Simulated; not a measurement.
**Varying the input for Rb**

The reference input for the program (plane-wave DFT with PAW):

```yaml
crystal:
  lattice:
    - [0.0, 3.63988467, 3.63988467]
    - [3.63988467, 0.0, 3.63988467]
    - [3.63988467, 3.63988467, 0.0]
  atoms:
    - { symbol: Rb, position: [0.0, 0.0, 0.0] }
basis:
  ecutwfc: 420
kpoints:
  mp_grid: { grid: [4, 4, 4] }
hamiltonian:
  xc: pbe
scf:
  occupations: { method: gaussian, width: 0.1 }
output:
  forces: true
  stress: true
  eigenvalues: true
```

Command:

```bash
dft run input.yaml --threads 1 --pin off --max-ram 1331MiB --backend cpu --events-out ev --progress --plain --runs-dir out
```

The run converges in 6 SCF iterations on 8 irreducible k-points: pressure -0.10 GPa, no gap.

The inputs are trials, many of them unsound on purpose. Their numbers show the effect of the settings and aren't properties of the material. Each trial's input is given as a difference from the reference's; energies are extrapolated to zero smearing where there is one, and pressure is positive in compression.

**Question.** Trial 1:

```diff
 crystal:
+  symmetry: { tolerance: 0.001 }
 kpoints:
-  mp_grid: { grid: [4, 4, 4] }
+  mp_grid: { grid: [2, 2, 2] }
 scf:
-  occupations: { method: gaussian, width: 0.1 }
+  occupations: { method: cold, width: "0.02 Ry" }
+  n_extra_bands: 2
+  max_iter: 80
+  convergence: { dr2_threshold: "1e-11 eV" }
```

What happens?

**Answer.** The run converges in 8 SCF iterations on 3 irreducible k-points: energy 259 meV per atom above the reference, pressure -0.15 GPa, no gap.

**Question.** Trial 2:

```diff
 basis:
-  ecutwfc: 420
+  ecutwfc: "39 Ry"
 kpoints:
-  mp_grid: { grid: [4, 4, 4] }
+  mp_grid: { grid: [2, 2, 2] }
 hamiltonian:
-  xc: pbe
+  xc: pbesol
 scf:
-  occupations: { method: gaussian, width: 0.1 }
+  occupations: { method: fermi_dirac, width: "1000 K" }
 output:
-  forces: true
-  stress: true
+  forces: false
+  stress: false
```

What happens?

**Answer.** The run converges in 6 SCF iterations on 3 irreducible k-points: no gap.

**Question.** Trial 3 (the one atom moved, which only shifts the crystal as a whole):

```diff
 crystal:
   atoms:
-    - { symbol: Rb, position: [0.0, 0.0, 0.0] }
+    - { symbol: Rb, position: [0.395, 0.503, 0.142] }
 basis:
-  ecutwfc: 420
+  ecutwfc: "21 Ha"
 kpoints:
-  mp_grid: { grid: [4, 4, 4] }
+  mp_grid: { kspacing: 0.9 }
 hamiltonian:
-  xc: pbe
+  xc: pbesol
+  dispersion: d3bjatm
 scf:
+  mixing:
+    algorithm: broyden
+    beta: 0.89
+    ndim: 2
+    preconditioner: kerker_dos
+  initial_density: { chi_scale: 0, normalization: atom }
+  eigensolver: { mixed_precision: false }
+  convergence: { dr2_threshold: "1e-10 eV" }
+  max_iter: 94
+magnetization:
+  spin_polarized: true
```

How does this run end?

**Answer.** The run converges in 18 SCF iterations on 3 irreducible k-points: pressure -0.46 GPa, no gap, cell moment 0.00 μB. It warns that no starting moments were given; that the state wasn't tested for a lower one.

**Question.** Trial 4:

```diff
 basis:
-  ecutwfc: 420
+  ecutwfc: 510
+  ecutrho_ratio: 10
 kpoints:
-  mp_grid: { grid: [4, 4, 4] }
+  mp_grid: { kspacing: 1.1 }
 hamiltonian:
+  dispersion: d3bj
```

What does the program give?

**Answer.** The run converges in 6 SCF iterations on 3 irreducible k-points: pressure -0.31 GPa, no gap.

**Question.** Trial 5:

```diff
 kpoints:
-  mp_grid: { grid: [4, 4, 4] }
+  mp_grid: { grid: [1, 1, 5] }
 scf:
+  algorithm: direct_min
+  max_iter: 81
```

How does this run end?

**Answer.** The run converges in 4 SCF iterations on 3 irreducible k-points: energy 906 meV per atom below the reference, pressure -0.72 GPa, no gap. It warns that the mesh lowers the symmetry.

**Question.** Trial 6:

```diff
 crystal:
   atoms:
-    - { symbol: Rb, position: [0.0, 0.0, 0.0] }
+    - { symbol: Rb, position: [0.0, 0.0, 0.0], spin: 5.0 }
 kpoints:
-  mp_grid: { grid: [4, 4, 4] }
+  mp_grid: { kspacing: 0.82 }
 scf:
-  occupations: { method: gaussian, width: 0.1 }
+  occupations: { method: cold, width: 0.018 }
+  lower_state_search: "off"
+  mixing: { algorithm: anderson, preconditioner: kerker_dos }
+  max_iter: 87
 output:
+  populations: true
+  optics: { e_range: [0, 10], sigma: 0.2 }
+magnetization:
+  spin_polarized: true
```

What does the program give?

**Answer.** The run converges in 61 SCF iterations on 3 irreducible k-points: energy 280 meV per atom above the reference, pressure -0.03 GPa, no gap, cell moment 0.75 μB. It warns that optics were asked on partly filled bands; that the state wasn't tested for a lower one.

**Question.** Trial 7 (the one atom moved, which only shifts the crystal as a whole):

```diff
 crystal:
   atoms:
-    - { symbol: Rb, position: [0.0, 0.0, 0.0] }
+    - { symbol: Rb, position: [0.0274733979, -0.0274733979, 0.0274733979] }
-basis:
-  ecutwfc: 420
+basis: {}
 kpoints:
-  mp_grid: { grid: [4, 4, 4] }
+  mp_grid: { grid: [1, 1, 1], shift: [0.5, 0.5, 0.5] }
 hamiltonian:
+  dispersion: d3bjatm
 scf:
-  occupations: { method: gaussian, width: 0.1 }
+  occupations: { method: cold }
+  algorithm: direct_min
+  max_iter: 90
 output:
-  stress: true
+  stress: false
```

What happens?

**Answer.** The run converges in 7 SCF iterations on 1 irreducible k-point: no gap.

**Question.** Trial 8 (strained):

```diff
 crystal:
   lattice:
-    - [0.0, 3.63988467, 3.63988467]
-    - [3.63988467, 0.0, 3.63988467]
-    - [3.63988467, 3.63988467, 0.0]
+    - [-0.0018410555, 3.6933771725, 3.6715043278]
+    - [3.5985409863, 0.0360079589, 3.6336553134]
+    - [3.6106607679, 3.6676479397, 0.0238881773]
   atoms:
-    - { symbol: Rb, position: [0.0, 0.0, 0.0] }
+    - { symbol: Rb, position: [0.0, 0.0, 0.0], spin: 0.5 }
-basis:
-  ecutwfc: 420
+basis: {}
 kpoints:
-  mp_grid: { grid: [4, 4, 4] }
+  mp_grid: { kspacing: 0.85 }
 scf:
-  occupations: { method: gaussian, width: 0.1 }
+  occupations: { method: cold, width: "0.01 Ry" }
+  lower_state_search: "off"
+  n_extra_bands: 1
 output:
+  populations: true
+magnetization:
+  spin_polarized: true
+  magnetic_field: 100
```

What happens?

**Answer.** The run converges in 20 SCF iterations on 8 irreducible k-points: pressure -0.17 GPa, no gap, cell moment 0.29 μB (in the typed magnetic field). It warns that the bands leave little room for a larger moment; that the state wasn't tested for a lower one.

**Question.** Trial 9:

```diff
 kpoints:
-  mp_grid: { grid: [4, 4, 4] }
+  mp_grid: { grid: [1, 1, 1], shift: [0.5, 0.5, 0.5] }
+accuracy: high
+magnetization:
+  spin_polarized: true
+  initial_magnetization: 2.0
+  spin_locking: { lock_magnetization: hard }
```

What does the program give?

**Answer.** The run converges in 8 SCF iterations on 1 irreducible k-point: energy 7.41 eV per atom above the reference, pressure -0.60 GPa, no gap, cell moment 2.00 μB. It warns that the SCF threshold is loose for the stress.

**Question.** Trial 10 (the one atom moved, which only shifts the crystal as a whole):

```diff
 crystal:
   atoms:
-    - { symbol: Rb, position: [0.0, 0.0, 0.0] }
+    - { symbol: Rb, position: [0.0274733979, -0.0274733979, 0.0274733979], spin: 4.0 }
 basis:
-  ecutwfc: 420
+  ecutwfc: "16 Ry"
 kpoints:
-  mp_grid: { grid: [4, 4, 4] }
+  mp_grid: { grid: [5, 1, 1] }
 scf:
+  lower_state_search: "off"
+  algorithm: density_mixing
+  max_iter: 50
 output:
+  populations: true
+magnetization:
+  spin_polarized: true
```

What happens?

**Answer.** The run converges in 13 SCF iterations on 3 irreducible k-points: energy 868 meV per atom below the reference, pressure -0.75 GPa (unreliable at so low a cutoff), no gap, cell moment 0.20 μB. It warns that the cutoff lies under the recommended one, 420 eV for these potentials; that the starting moments were lost; that the mesh lowers the symmetry.

Wall time of the runs: PBEsol single point, 1.5 s; PBE+D3(BJ)+ATM single point, 3 s; PBE single point (7 runs), 1.9 to 24 s each; PBE+D3(BJ) single point, 3.5 s; PBEsol+D3(BJ)+ATM single point, 7.3 s. They ran on one thread (processor not recorded). This isn't a like-for-like benchmark. The program was a development build.
